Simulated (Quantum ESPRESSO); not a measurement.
# ZrC (Fm-3m) in Quantum ESPRESSO: further runs

Runs on ZrC. Level: PBE. Tasks: phonons.

All numbers are computed with Quantum ESPRESSO 7.5; they aren't measurements. Logs are shortened: lines on timing, memory, paths and dates and some standing lists are left out, and cuts for length are marked.

**1. Starting point**

Symmetry: Fm-3m, No. 225, cubic system. The conventional cell has a = 4.730 Å, b = 4.730 Å, c = 4.730 Å, α = 90.00°, β = 90.00°, γ = 90.00°. Around Zr (site symmetry m-3m) lie 6 C at 2.37 Å. Around C (site symmetry m-3m) lie 6 Zr at 2.37 Å.

**2. Phonons, PBE**

File pw.in:

```
&CONTROL
  calculation = 'scf'
  prefix = 'pwscf'
  outdir = './tmp'
  pseudo_dir = './pseudo'
  tprnfor = .true.
  tstress = .true.
  disk_io = 'low'
/
&SYSTEM
  ibrav = 0
  nat = 2
  ntyp = 2
  ecutwfc = 45
  ecutrho = 360
  nbnd = 14
  occupations = 'smearing'
  smearing = 'mv'
  degauss = 0.01469973
/
&ELECTRONS
  conv_thr = 4d-10
  electron_maxstep = 120
  mixing_beta = 0.5
/
ATOMIC_SPECIES
Zr    91.2240 zr_pbe_v1.uspp.F.UPF
C     12.0110 c_pbe_v1.2.uspp.F.UPF
CELL_PARAMETERS angstrom
   0.0000000000    2.3650000000    2.3650000000
   2.3650000000    0.0000000000    2.3650000000
   2.3650000000    2.3650000000    0.0000000000
ATOMIC_POSITIONS crystal
Zr     0.5000000000    0.5000000000    0.5000000000
C      0.0000000000    0.0000000000    0.0000000000
K_POINTS automatic
10 10 10 0 0 0
```

File relax.in:

```
&CONTROL
  calculation = 'vc-relax'
  prefix = 'pwscf'
  outdir = './tmp'
  pseudo_dir = './pseudo'
  tprnfor = .true.
  tstress = .true.
  disk_io = 'low'
  nstep = 40
  forc_conv_thr = 0.0001
  etot_conv_thr = 1d-06
/
&SYSTEM
  ibrav = 0
  nat = 2
  ntyp = 2
  ecutwfc = 45
  ecutrho = 360
  nbnd = 14
  occupations = 'smearing'
  smearing = 'mv'
  degauss = 0.01469973
/
&ELECTRONS
  conv_thr = 4d-10
  electron_maxstep = 120
  mixing_beta = 0.5
/
&IONS
  ion_dynamics = 'bfgs'
/
&CELL
  cell_dynamics = 'bfgs'
  press = 0
  press_conv_thr = 0.2
/
ATOMIC_SPECIES
Zr    91.2240 zr_pbe_v1.uspp.F.UPF
C     12.0110 c_pbe_v1.2.uspp.F.UPF
CELL_PARAMETERS angstrom
   0.0000000000    2.3650000000    2.3650000000
   2.3650000000    0.0000000000    2.3650000000
   2.3650000000    2.3650000000    0.0000000000
ATOMIC_POSITIONS crystal
Zr     0.5000000000    0.5000000000    0.5000000000
C      0.0000000000    0.0000000000    0.0000000000
K_POINTS automatic
10 10 10 0 0 0
```

File scf2.in:

```
&CONTROL
  calculation = 'scf'
  prefix = 'pwscf'
  outdir = './tmp'
  pseudo_dir = './pseudo'
  tprnfor = .true.
  tstress = .true.
  disk_io = 'low'
/
&SYSTEM
  ibrav = 0
  nat = 2
  ntyp = 2
  ecutwfc = 45
  ecutrho = 360
  nbnd = 14
  occupations = 'smearing'
  smearing = 'mv'
  degauss = 0.01469973
/
&ELECTRONS
  conv_thr = 1d-13
  electron_maxstep = 120
  mixing_beta = 0.5
  startingpot = 'file'
  startingwfc = 'file'
/
ATOMIC_SPECIES
Zr    91.2240 zr_pbe_v1.uspp.F.UPF
C     12.0110 c_pbe_v1.2.uspp.F.UPF
CELL_PARAMETERS angstrom
   0.0000000000    2.3538692539    2.3538692539
   2.3538692539    0.0000000000    2.3538692539
   2.3538692539    2.3538692539    0.0000000000
ATOMIC_POSITIONS crystal
Zr     0.5000000000    0.5000000000    0.5000000000
C      0.0000000000    0.0000000000    0.0000000000
K_POINTS automatic
10 10 10 0 0 0
```

File ph.in:

```
phonons of ZrC
&INPUTPH
  prefix = 'pwscf'
  outdir = './tmp'
  tr2_ph = 1d-18
  fildyn = 'dyn'
  niter_ph = 90
  alpha_mix(1) = 0.4
/
0.0000000000 0.0000000000 0.0000000000
```

File dynmat.in:

```
&INPUT
  fildyn = 'dyn'
  asr = 'crystal'
  filout = 'dynmat.disp'
  fileig = 'dynmat.eig'
/
```

Potentials or basis: GBRV 1.5 PBE.

Launch:

```
$ OMP_NUM_THREADS=1 pw.x -in pw.in > pw.out
$ OMP_NUM_THREADS=1 pw.x -in relax.in > relax.out
$ OMP_NUM_THREADS=1 pw.x -in scf2.in > scf2.out
$ OMP_NUM_THREADS=1 ph.x -in ph.in > ph.out
$ OMP_NUM_THREADS=1 dynmat.x -in dynmat.in > dynmat.out
```

pw.out:

```text
This program is part of the open-source Quantum ESPRESSO suite
     for quantum simulation of materials; please cite
[... 9 lines left out ...]
     --------------------
     sticks:   dense  smooth     PW     G-vecs:    dense   smooth      PW
     Sum        1003     499    163                20539     7391    1363

     Using Slab Decomposition

     bravais-lattice index     =            0
     lattice parameter (alat)  =       6.3204  a.u.
     unit-cell volume          =     178.5336 (a.u.)^3
     number of atoms/cell      =            2
     number of atomic types    =            2
     number of electrons       =        16.00
     number of Kohn-Sham states=           14
     kinetic-energy cutoff     =      45.0000  Ry
     charge density cutoff     =     360.0000  Ry
     scf convergence threshold =      4.0E-10
     mixing beta               =       0.5000
     number of iterations used =            8  plain     mixing
     Exchange-correlation= SLA  PW   PBE  PBE
                           (   1   4   3   4   0   0   0)

     celldm(1)=   6.320406  celldm(2)=   0.000000  celldm(3)=   0.000000
     celldm(4)=   0.000000  celldm(5)=   0.000000  celldm(6)=   0.000000

     crystal axes: (cart. coord. in units of alat)
               a(1) = (   0.000000   0.707107   0.707107 )
               a(2) = (   0.707107   0.000000   0.707107 )
               a(3) = (   0.707107   0.707107   0.000000 )

     reciprocal axes: (cart. coord. in units 2 pi/alat)
               b(1) = ( -0.707107  0.707107  0.707107 )
               b(2) = (  0.707107 -0.707107  0.707107 )
               b(3) = (  0.707107  0.707107 -0.707107 )

     PseudoPot. # 1 for Zr read from file:
     zr_pbe_v1.uspp.F.UPF
     Pseudo is Ultrasoft + core correction, Zval = 12.0
     Generated by new atomic code, or converted to UPF format
     Using radial grid of  887 points,  6 beta functions with:
                l(1) =   0
                l(2) =   0
                l(3) =   1
                l(4) =   1
                l(5) =   2
                l(6) =   2
     Q(r) pseudized with  6 coefficients,  rinner =    1.200   1.200   1.200
                                                       1.200   1.200

     PseudoPot. # 2 for C  read from file:
     c_pbe_v1.2.uspp.F.UPF
     Pseudo is Ultrasoft + core correction, Zval =  4.0
     Generated by new atomic code, or converted to UPF format
     Using radial grid of  721 points,  4 beta functions with:
                l(1) =   0
                l(2) =   0
                l(3) =   1
                l(4) =   1
     Q(r) pseudized with  8 coefficients,  rinner =    1.100   1.100   1.100

     atomic species   valence    mass     pseudopotential
     Zr               12.00    91.22400     Zr( 1.00)
     C                 4.00    12.01100     C ( 1.00)

     48 Sym. Ops., with inversion, found

   Cartesian axes

     site n.     atom                  positions (alat units)
         1        Zr     tau(   1) = (   0.7071068   0.7071068   0.7071068  )
         2        C      tau(   2) = (   0.0000000   0.0000000   0.0000000  )

     number of k points=    47  Marzari-Vanderbilt smearing, width (Ry)=  0.0147
                       cart. coord. in units 2pi/alat
        k(    1) = (   0.0000000   0.0000000   0.0000000), wk =   0.0020000
        k(    2) = (   0.0707107   0.0707107  -0.0707107), wk =   0.0160000
        k(    3) = (   0.1414214   0.1414214  -0.1414214), wk =   0.0160000
        k(    4) = (   0.2121320   0.2121320  -0.2121320), wk =   0.0160000
        k(    5) = (   0.2828427   0.2828427  -0.2828427), wk =   0.0160000
        k(    6) = (  -0.3535534  -0.3535534   0.3535534), wk =   0.0080000
[... 39 lines left out ...]
        k(   46) = (  -0.0707107  -0.3535534   0.6363961), wk =   0.0480000
        k(   47) = (  -0.7071068   0.2828427   0.0000000), wk =   0.0240000

     Dense  grid:    20539 G-vectors     FFT dimensions: (  40,  40,  40)

     Smooth grid:     7391 G-vectors     FFT dimensions: (  27,  27,  27)

     Initial potential from superposition of free atoms

     starting charge      15.9978, renormalised to      16.0000

     negative rho (up, down):  5.989E-02 0.000E+00
     Starting wfcs are   17 randomized atomic wfcs

     Self-consistent Calculation

     iteration #  1     ecut=    45.00 Ry     beta= 0.50
     Davidson diagonalization with overlap
     ethr =  1.00E-02,  avg # of iterations =  2.5

     negative rho (up, down):  6.128E-02 0.000E+00

     total energy              =    -110.52430071 Ry
     estimated scf accuracy    <       0.61904254 Ry

     iteration #  2     ecut=    45.00 Ry     beta= 0.50
     Davidson diagonalization with overlap
     ethr =  3.87E-03,  avg # of iterations =  2.0

     negative rho (up, down):  6.151E-02 0.000E+00

     total energy              =    -110.70147077 Ry
     estimated scf accuracy    <       0.41110079 Ry

     iteration #  3     ecut=    45.00 Ry     beta= 0.50
     Davidson diagonalization with overlap
     ethr =  2.57E-03,  avg # of iterations =  1.2

     negative rho (up, down):  6.207E-02 0.000E+00

     total energy              =    -110.76899400 Ry
     estimated scf accuracy    <       0.00287494 Ry

     iteration #  4     ecut=    45.00 Ry     beta= 0.50
     Davidson diagonalization with overlap
     ethr =  1.80E-05,  avg # of iterations =  2.6
[... 46 lines left out ...]
     negative rho (up, down):  6.256E-02 0.000E+00

     total energy              =    -110.76946204 Ry
     estimated scf accuracy    <          3.7E-09 Ry

     iteration # 10     ecut=    45.00 Ry     beta= 0.50
     Davidson diagonalization with overlap
     ethr =  2.30E-11,  avg # of iterations =  1.3

     negative rho (up, down):  6.257E-02 0.000E+00

     total energy              =    -110.76946204 Ry
     estimated scf accuracy    <          1.6E-09 Ry

     iteration # 11     ecut=    45.00 Ry     beta= 0.50
     Davidson diagonalization with overlap
     ethr =  9.91E-12,  avg # of iterations =  2.0

     negative rho (up, down):  6.256E-02 0.000E+00

     End of self-consistent calculation

          k = 0.0000 0.0000 0.0000 (   941 PWs)   bands (ev):

   -33.4970 -11.2207 -11.2207 -11.2207   3.4596  15.6195  15.6195  15.6195
    15.7808  15.7808  15.7808  17.4505  17.4505  21.7978

          k = 0.0707 0.0707-0.0707 (   914 PWs)   bands (ev):

   -33.4882 -11.3020 -11.2279 -11.2279   3.6780  14.3364  14.6286  14.6286
    16.1440  16.1440  16.5723  18.5355  18.5355  22.2699

          k = 0.1414 0.1414-0.1414 (   914 PWs)   bands (ev):

   -33.4651 -11.5087 -11.2467 -11.2467   4.2799  12.7619  13.4613  13.4613
    16.7800  16.7800  17.1301  20.3719  20.3719  23.2335

          k = 0.2121 0.2121-0.2121 (   911 PWs)   bands (ev):

   -33.4364 -11.7535 -11.2697 -11.2697   5.1254  11.2582  12.5642  12.5642
    17.6993  17.6993  17.8168  22.2670  22.2670  23.5515

          k = 0.2828 0.2828-0.2828 (   911 PWs)   bands (ev):

   -33.4130 -11.9439 -11.2882 -11.2882   5.9971  10.0299  12.0100  12.0100
    18.6464  18.6464  18.8703  22.3941  23.8673  23.8673

          k =-0.3536-0.3536 0.3536 (   912 PWs)   bands (ev):

   -33.4040 -12.0150 -11.2953 -11.2953   6.4456   9.4708  11.8229  11.8229
    19.0921  19.0921  19.9054  21.1413  24.6010  24.6010

          k = 0.1414-0.0000 0.0000 (   917 PWs)   bands (ev):
[... 99 lines left out ...]
          k =-0.0000-0.4243 0.4243 (   905 PWs)   bands (ev):

   -33.3881 -11.7855 -11.6371 -11.3434   5.7169  10.6797  12.3354  12.3449
    18.1998  18.4944  19.4211  21.1771  24.0856  25.5431

          k = 0.5657-0.0000 0.0000 (   914 PWs)   bands (ev):

   -33.3854 -11.8471 -11.4604 -11.4604   4.7496  12.0387  13.1871  14.5884
    14.5884  18.8606  20.2216  20.2216  22.3929  25.5087

          k =-0.0707-0.6364 0.6364 (   917 PWs)   bands (ev):

   -33.3765 -11.8726 -11.5121 -11.4676   4.7824  12.3719  12.7999  14.2808
    14.9341  19.5899  20.1397  20.1940  22.4938  25.2520

          k = 0.0000-0.5657 0.5657 (   922 PWs)   bands (ev):

   -33.3746 -11.8267 -11.6118 -11.4412   5.0462  12.0923  12.4541  13.5268
    15.6475  19.7259  20.0749  21.0674  22.1964  26.0615

          k =-0.7071 0.0000 0.0000 (   934 PWs)   bands (ev):

   -33.3736 -11.9029 -11.4854 -11.4854   4.6398  12.6005  12.9947  14.7293
    14.7293  19.0430  20.2204  20.2204  22.4524  24.8921

          k = 0.2828 0.1414 0.0000 (   913 PWs)   bands (ev):

   -33.4468 -11.5751 -11.3441 -11.2702   4.6383  11.7721  13.3510  13.4315
    15.8589  18.1646  18.3634  19.3088  21.6436  24.5091

          k = 0.3536 0.2121-0.0707 (   907 PWs)   bands (ev):

   -33.4217 -11.7427 -11.4021 -11.2943   5.2390  11.0208  12.5374  12.8953
    16.4868  18.6641  19.2450  20.4945  22.8653  24.8645

          k =-0.2828-0.4243 0.5657 (   909 PWs)   bands (ev):

   -33.4013 -11.8814 -11.4307 -11.3247   5.7759  10.4092  12.1316  12.4355
    17.3377  19.0880  19.6290  21.9392  23.1797  24.8360

          k =-0.2121-0.3536 0.4950 (   910 PWs)   bands (ev):

   -33.3935 -11.9343 -11.4377 -11.3393   6.0011  10.1540  12.1060  12.1774
    18.1789  18.6946  19.7493  22.5727  23.6994  24.2906

          k = 0.4243 0.1414-0.0000 (   907 PWs)   bands (ev):

   -33.4122 -11.7332 -11.4306 -11.3626   5.0504  11.2207  13.0359  13.3964
    15.4993  19.0585  19.6579  20.0742  22.2611  25.9152

          k =-0.2121-0.4950 0.6364 (   914 PWs)   bands (ev):

   -33.3937 -11.8155 -11.4998 -11.3908   5.3365  11.1670  12.4807  12.9424
    16.2315  19.4792  19.9306  20.8156  22.9311  25.7337

          k =-0.1414-0.4243 0.5657 (   913 PWs)   bands (ev):
[... 9 lines left out ...]
          k = 0.0000-0.2828 0.4243 (   911 PWs)   bands (ev):

   -33.4014 -11.7876 -11.5237 -11.3263   5.5534  10.7764  12.3644  12.5217
    17.1566  19.2993  19.4053  20.5828  23.5855  25.2495

          k =-0.1414-0.5657 0.7071 (   905 PWs)   bands (ev):

   -33.3842 -11.8326 -11.5001 -11.4539   4.9649  11.8996  12.7801  13.5946
    15.4548  19.6312  20.1348  20.1928  22.6341  25.7376

          k =-0.0707-0.4950 0.6364 (   911 PWs)   bands (ev):

   -33.3764 -11.8153 -11.5911 -11.4597   5.1380  11.9920  12.4388  13.0676
    16.1856  19.4017  20.1635  20.9571  22.3632  26.2376

          k = 0.0000-0.4243 0.5657 (   909 PWs)   bands (ev):

   -33.3774 -11.7275 -11.7125 -11.4230   5.4129  11.4176  12.3546  12.7008
    17.1377  18.7111  20.0415  21.6985  22.3790  27.2356

          k =-0.7071 0.1414 0.0000 (   916 PWs)   bands (ev):

   -33.3735 -11.8642 -11.5265 -11.4926   4.8455  12.5199  12.6834  13.6371
    15.5077  19.8754  19.9938  20.2237  22.3664  25.5779

          k =-0.1414-0.4243 0.7071 (   910 PWs)   bands (ev):

   -33.3811 -11.7885 -11.6028 -11.4364   5.3783  11.4614  12.4178  12.6085
    17.0635  18.8407  20.1183  20.9644  22.8588  26.3795

          k =-0.0707-0.3536 0.6364 (   904 PWs)   bands (ev):

   -33.3763 -11.7515 -11.6605 -11.4625   5.3944  11.5858  12.3419  12.5644
    17.8946  17.9312  20.1635  21.7878  21.9441  27.1100

          k =-0.7071 0.2828 0.0000 (   912 PWs)   bands (ev):

   -33.3734 -11.7618 -11.6328 -11.5042   5.2275  12.3038  12.3831  12.3951
    17.0689  18.7280  20.2289  21.1459  21.9217  27.4979

     the Fermi energy is    14.7022 ev

!    total energy              =    -110.76946204 Ry
     estimated scf accuracy    <          2.0E-10 Ry
     smearing contrib. (-TS)   =       0.00000391 Ry
     internal energy E=F+TS    =    -110.76946595 Ry

     The total energy is F=E-TS. E is the sum of the following terms:
     one-electron contribution =      -8.24914433 Ry
     hartree contribution      =      12.66280849 Ry
     xc contribution           =     -21.40886847 Ry
     ewald contribution        =     -93.77426165 Ry

     convergence has been achieved in  11 iterations

     negative rho (up, down):  6.256E-02 0.000E+00

     Forces acting on atoms (cartesian axes, Ry/au):

     atom    1 type  1   force =     0.00000000    0.00000000   -0.00000000
     atom    2 type  2   force =     0.00000000   -0.00000000    0.00000000

     Total force =     0.000000     Total SCF correction =     0.000000

     Computing stress (Cartesian axis) and pressure

     negative rho (up, down):  6.256E-02 0.000E+00
          total   stress  (Ry/bohr**3)                   (kbar)     P=      -30.52
  -0.00020744   0.00000000  -0.00000000          -30.52        0.00       -0.00
   0.00000000  -0.00020744   0.00000000            0.00      -30.52        0.00
  -0.00000000   0.00000000  -0.00020744           -0.00        0.00      -30.52

=------------------------------------------------------------------------------=
   JOB DONE.
=------------------------------------------------------------------------------=
```

It took 2.8 min on 1 thread of Arm Neoverse V2, shared host; peak memory 0.12 GiB.

Results:

```yaml
Free_energy: -1507.0987 eV
Relaxed_volume: 13.04 Å³/atom
Relaxed_cell: a = 3.329 Å, b = 3.329 Å, c = 3.329 Å, α = 60.00°, β = 60.00°, γ = 60.00°
Space_group_after_relaxing_to_0.05_Å: Fm-3m (No. 225)
Pressure_after_relaxing: 0.0 GPa
Band_gap_on_the_k_mesh: none (metal or under the smearing width)
Highest_phonon_frequency_at_Γ: 420 cm⁻¹
```

Step by step:
| step | energy change (eV) | largest force (eV/Å) | pressure (GPa) | volume (Å³) |
| --- | --- | --- | --- | --- |
| 1 | 0.0000 | 0.0000 | -3.05 | 26.46 |
| 2 | -0.0035 | 0.0000 | 0.33 | 26.05 |
| 3 | -0.0036 | 0.0000 | -0.01 | 26.09 |
| 4 | -0.0036 | 0.0000 | 0.00 | 26.08 |

Final structure:
```cif
data_structure
_symmetry_space_group_name_H-M 'P 1'
_symmetry_Int_Tables_number 1
_cell_length_a 3.3289
_cell_length_b 3.3289
_cell_length_c 3.3289
_cell_angle_alpha 60.000
_cell_angle_beta 60.000
_cell_angle_gamma 60.000
_cell_volume 26.08
loop_
_atom_site_label
_atom_site_type_symbol
_atom_site_fract_x
_atom_site_fract_y
_atom_site_fract_z
_atom_site_occupancy
Zr1 Zr 0.50000 0.50000 0.50000 1
C1 C 0.00000 0.00000 0.00000 1
```

Phonon frequencies in cm⁻¹ (negative: imaginary):
```
              q point        frequencies
(0.000, 0.000, 0.000)  2 2 2 420 420 420
```

Optical modes at Γ, degenerate ones joined:
```tsv
cm⁻¹	components	symmetry	active in
420	3	T1u	IR
```

(Part 1 of 2 ends here.)
